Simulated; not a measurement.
Single points with PBE, PAW, spin-restricted, at the geometries given.

Question: Rank them by formation energy per atom at these unrelaxed geometries, against the elements' usual phases, most negative first.
A.
NaTl (420 eV, 8×8×8 mesh on the cell that ran, as a rule the primitive one, fermi-dirac 0.1 eV)
```cif
data_structure
_symmetry_space_group_name_H-M 'Fd-3m:1'
_symmetry_Int_Tables_number 227
_cell_length_a 7.6034
_cell_length_b 7.6034
_cell_length_c 7.6034
_cell_angle_alpha 90.000
_cell_angle_beta 90.000
_cell_angle_gamma 90.000
_cell_volume 439.57
loop_
_atom_site_label
_atom_site_type_symbol
_atom_site_symmetry_multiplicity
_atom_site_Wyckoff_symbol
_atom_site_fract_x
_atom_site_fract_y
_atom_site_fract_z
_atom_site_occupancy
Tl1 Tl 8 a 0.50000 0.00000 0.50000 1
Na1 Na 8 b 0.00000 0.00000 0.50000 1
```
B.
Na2Ti2Sb2O (420 eV, 8×8×8 mesh on the cell that ran, as a rule the primitive one, fermi-dirac 0.1 eV)
Space group I4/mmm (No. 139). a = 4.181 Å, b = 4.181 Å, c = 16.671 Å, α = 90.00°, β = 90.00°, γ = 90.00°
```csv
atom,site,symmetry,x,y,z
Sb,4e,4mm,0.5000,0.5000,0.6215
Na,4e,4mm,0.5000,0.5000,0.8188
Ti,4c,mmm.,0.0000,0.5000,0.0000
O,2b,4/mmm,0.5000,0.5000,0.0000
```
C.
ScAgSn (420 eV, 6×6×8 mesh on the cell that ran, as a rule the primitive one, fermi-dirac 0.1 eV)
```
Sc Ag Sn
1.0
     3.56205    6.16966    0.00000
    -3.56205    6.16966    0.00000
     0.00000    0.00000    4.36480
Sc Ag Sn
3 3 3
Direct
  0.56180 0.43820 0.50000
  0.43820 0.00000 0.50000
  0.00000 0.56180 0.50000
  0.24340 0.75660 0.00000
  0.75660 0.00000 0.00000
  0.00000 0.24340 0.00000
  0.66670 0.66660 0.00000
  0.33330 0.33340 0.00000
  0.00000 0.00000 0.50000
```

Answer: B (-1.08 eV), C (-0.46 eV), A (-0.12 eV).

Origins: NaTl, a database entry at a rescaled volume; Na2Ti2Sb2O, a database entry at a rescaled volume; ScAgSn, a database entry at a rescaled volume. Caveats for one or more cells: many states at the Fermi level without spin polarisation, so a magnetic state may lie lower; correlation that this level lacks may open a gap in such a compound.

Cost: 3 timed runs behind this (inputs of 4 to 9 atoms) took 37 s to 2.4 min of wall time each, on one thread (processor not recorded). The program was a development build.
